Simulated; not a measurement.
Candidate structures of CsH

Level of theory: DFT, PBEsol, all-electron LAPW, scalar-relativistic.

Each cell is taken as listed (from a database or a relaxation; residual pressures are under 0.6 GPa and forces under 0.08 eV/Å), on meshes of about 0.2 Å⁻¹ spacing; energies are extrapolated to zero smearing, with no zero-point or thermal terms. Other structures, the observed one among them, may be missing from this set and lie lower. No run is spin-polarised.

No spin–orbit coupling, which matters for the heavy atoms here.

(1) Order the structures by energy per atom, lowest first, and give the differences.
A.
```cif
data_structure
_symmetry_space_group_name_H-M 'F-43m'
_symmetry_Int_Tables_number 216
_cell_length_a 6.9996
_cell_length_b 6.9996
_cell_length_c 6.9996
_cell_angle_alpha 90.000
_cell_angle_beta 90.000
_cell_angle_gamma 90.000
_cell_volume 342.94
loop_
_atom_site_label
_atom_site_type_symbol
_atom_site_symmetry_multiplicity
_atom_site_Wyckoff_symbol
_atom_site_fract_x
_atom_site_fract_y
_atom_site_fract_z
_atom_site_occupancy
Cs1 Cs 4 a 0.00000 0.00000 0.00000 1
H1 H 4 d 0.25000 0.25000 0.75000 1
```
(zincblende type, relaxed by us; 11×11×11 mesh on the primitive cell, smearing 0.05 eV, P = -0.4 GPa)
B.
```cif
data_structure
_symmetry_space_group_name_H-M 'Fm-3m'
_symmetry_Int_Tables_number 225
_cell_length_a 6.3760
_cell_length_b 6.3760
_cell_length_c 6.3760
_cell_angle_alpha 90.000
_cell_angle_beta 90.000
_cell_angle_gamma 90.000
_cell_volume 259.21
loop_
_atom_site_label
_atom_site_type_symbol
_atom_site_symmetry_multiplicity
_atom_site_Wyckoff_symbol
_atom_site_fract_x
_atom_site_fract_y
_atom_site_fract_z
_atom_site_occupancy
Cs1 Cs 4 a 0.00000 0.00000 0.00000 1
H1 H 4 b 0.50000 0.00000 0.00000 1
```
(COD 9008622, reported; 8×8×8 mesh on the primitive cell, smearing 0.02 eV, P = -0.5 GPa)

Answers

(1) B (0 meV/atom), A (76 meV/atom).

Of two timed runs behind this (inputs of 2 atoms), the shorter took 2.6 s of wall time and the longer 9.4 s, on one thread (processor not recorded). Launch command of the longer: `dft run input.yaml --threads 1 --pin off --max-ram 2048MiB --backend cpu --events-out ev --progress --plain --runs-dir out`. The program was a development build.
